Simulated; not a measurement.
# GdP: the cost of one run

Computed with an electronic-structure code (DFT, PBE, PAW with the program's default frozen-core files, scalar-relativistic, unless a step's input says otherwise).

## 1. The structure to begin with

Symmetry: Fm-3m, No. 225, cubic system. The conventional cell has a = 5.740 Å, b = 5.740 Å, c = 5.740 Å, α = 90.00°, β = 90.00°, γ = 90.00°. Gd (site symmetry m-3m) is surrounded by 6 P at 2.87 Å. Around P (site symmetry m-3m) lie 6 Gd at 2.87 Å.

As a file:

```
Gd P
1.0
     0.00000    2.86994    2.86994
     2.86994    0.00000    2.86994
     2.86994    2.86994    0.00000
Gd P
1 1
Direct
  0.00000 0.00000 0.00000
  0.50000 0.50000 0.50000
```

Atoms are numbered in the order of the input: Gd1, P2.

## 2. Free moments from the typed start, PAW

Input file input.yaml:

```yaml
crystal:
  lattice:
    - [0.0, 2.8699375197, 2.8699375197]
    - [2.8699375197, 0.0, 2.8699375197]
    - [2.8699375197, 2.8699375197, 0.0]
  atoms:
    - { symbol: Gd, position: [0.0, 0.0, 0.0], spin: 7.0 }
    - { symbol: P, position: [0.5, 0.5, 0.5] }
magnetization:
  spin_polarized: true
kpoints:
  mp_grid: { grid: [8, 8, 8] }
scf:
  occupations: { method: fermi_dirac, width: 0.05 }
hamiltonian:
  xc: pbe
  pseudopotentials: { kind: paw }
output:
  forces: true
  stress: true
  eigenvalues: true
```

Run with:

```sh
$ dft run input.yaml --threads 2 --pin off --max-ram 5120MiB --backend cpu --events-out ev --progress --plain --runs-dir out
```

**Question.** How long does this run take on 2 threads of Arm Neoverse V2, shared host, and how much memory does it need?

About 2.9 s, with a peak of 0.36 GiB.
